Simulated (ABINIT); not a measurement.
Crystal: ScS.

```
Sc S
1.0
     0.00000    2.58300    2.58300
     2.58300    0.00000    2.58300
     2.58300    2.58300    0.00000
Sc S
1 1
Direct
  0.50000 0.50000 0.50000
  0.00000 0.00000 0.00000
```

Program: ABINIT 10.8.3 (patched build). Alike in all runs: no spin polarisation; cell as given; cutoff (eV) 544; smearing fermi-dirac 0.05 eV.

Q: Order these runs on this cell by their pressure, lowest first.
A. level AM05; potentials or basis JTH PAW PBE v2.0; k mesh 9 × 9 × 9; mesh quality not flagged
B. level BP86; potentials or basis JTH PAW PBE v2.0; k mesh 9 × 9 × 9; mesh quality not flagged
C. level LDA; potentials or basis JTH PAW LDA v2.0; k mesh 4 × 4 × 4; mesh quality coarse
D. level rPW86PBE; potentials or basis JTH PAW PBE v2.0; k mesh 9 × 9 × 9; mesh quality not flagged

A: C (-4.1 GPa), A (-1.1 GPa), B (3.7 GPa), D (7.7 GPa).

Caveats: some runs use coarse meshes; the PAW data sets were made with another functional, which shifts forces and pressure a little (some runs).

Runs at the PBE level aren't shown here.

Wall-clock times with 2 atoms in the input: LDA single point, 4.7 s; BP86 band structure, 53 s; AM05 band structure, 60 s; rPW86PBE band structure, 70 s. They ran on one thread of Arm Neoverse V1 or Arm Neoverse V2. This isn't a like-for-like benchmark. The hosts were shared with other jobs, which can slow a run.
